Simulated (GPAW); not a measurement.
The system is MnS.

```
CELL_PARAMETERS angstrom
0.00000 2.47346 2.47346
2.47346 0.00000 2.47346
2.47346 2.47346 0.00000
ATOMIC_POSITIONS crystal
Mn 0.00000 0.00000 0.00000
S 0.75000 0.75000 0.75000
```

The cell is a database's computed one.

Program: GPAW 26.7.0. Alike in all runs: cell as given; k mesh 9 × 9 × 9; cutoff (eV) 600.

Q: Order these runs on this cell by their pressure, lowest first.
A. level PBEsol+D4+U; potentials or basis PAW data sets generated in the run's folder for this functional, pw; spin collinear, ferromagnetic start; U Mn d U = 4.5 eV; smearing fermi-dirac 0.1 eV
B. level r2SCAN; potentials or basis GPAW PAW data sets (gpaw-data 1.2.1), pw; spin collinear, ferromagnetic start; smearing fermi-dirac 0.05 eV; band path GXWKGLUWLK,UX; band points 60
C. level PBEsol; potentials or basis PAW data sets generated in the run's folder for this functional, pw; spin collinear, ferromagnetic start; smearing fermi-dirac 0.05 eV; band path GXWKGLUWLK,UX; band points 100
D. level r2SCAN+D3(BJ)+U; potentials or basis GPAW PAW data sets (gpaw-data 1.2.1), pw; spin collinear, zero start; U Mn d U = 4 eV; smearing improved-tetrahedron-method
E. level LDA; potentials or basis the program's PAW data sets (release 1.2.1) made for this functional, pw; spin collinear, ferromagnetic start; smearing fermi-dirac 0.05 eV; band path GXWKGLUWLK,UX; band points 100

A: E (-7.2 GPa), C (-2.3 GPa), D (13.6 GPa), B (32.5 GPa), A (50.8 GPa).

Caveats: the pressure on the cell as given is tens of GPa (some runs); a cell with one magnetic atom can't hold antiferromagnetic order, which such compounds often take (some runs); pairwise dispersion overbinds metals, which lowers pressure and volume (some runs); the moment fell far below its start of 4 μB, so a state of higher moment may lie lower in energy (some runs); the PAW data sets were made with another functional, which shifts forces and pressure a little (some runs); the run has no moments, though such compounds are often magnetic (some runs).

Not every run made on this cell is shown here.

Time and hardware: 5 timed runs behind this (inputs of 2 atoms) took 31 s to 4.6 min of wall time each (median 85 s), on one thread of various Arm Neoverse processors. For example: PBEsol+D4+U single point, 31 s; LDA band structure, 70 s; PBEsol band structure, 85 s; r2SCAN band structure, 4.6 min. Each time covers all that its run computed. The hosts were shared, so the times are rough.
